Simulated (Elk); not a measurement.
Crystal: CuI.

```xyz
4
Lattice="4.0902 0.0000 0.0000 0.0000 4.0902 0.0000 0.0000 0.0000 6.5515" Properties=species:S:1:pos:R:3 pbc="T T T"
I     0.0000    2.0451    4.8680
I     2.0451    0.0000    1.6835
Cu    0.0000    0.0000    0.0000
Cu    2.0451    2.0451    0.0000
```

Measurements of this composition are mostly on another form, of space group No. 216.

Base run:

```yaml
Program: Elk 11.2.3 (patched build)
Functional: PBEsol
Potentials_or_basis: APW+lo
rgkmax: 8
k_mesh: 7 × 7 × 4
Occupations: fermi-dirac, width 0.05 eV
Spin: no spin polarisation
```

Its results: band gap on the k mesh 1.48 eV, direct; largest force 0.227 eV/Å.

The run is repeated on the same cell with these changes: functional from PBEsol to LDA. What comes out?

Band gap on the k mesh 1.40 eV, direct; largest force 0.472 eV/Å.

Caveats: spin-orbit coupling is left out, which moves the levels of the heavy elements; some core charge leaks from the spheres; forces at this basis size can be off by some per cent (some runs).

Wall times with 4 atoms in the input: LDA band structure, 41 s; PBEsol band structure, 44 s. They ran on 8 threads of AMD EPYC 7R43 (Zen 3). Launch command: `OMP_NUM_THREADS=8 elk`. The times give a sense of scale, and aren't a controlled comparison. The hosts were shared, so the times are rough.
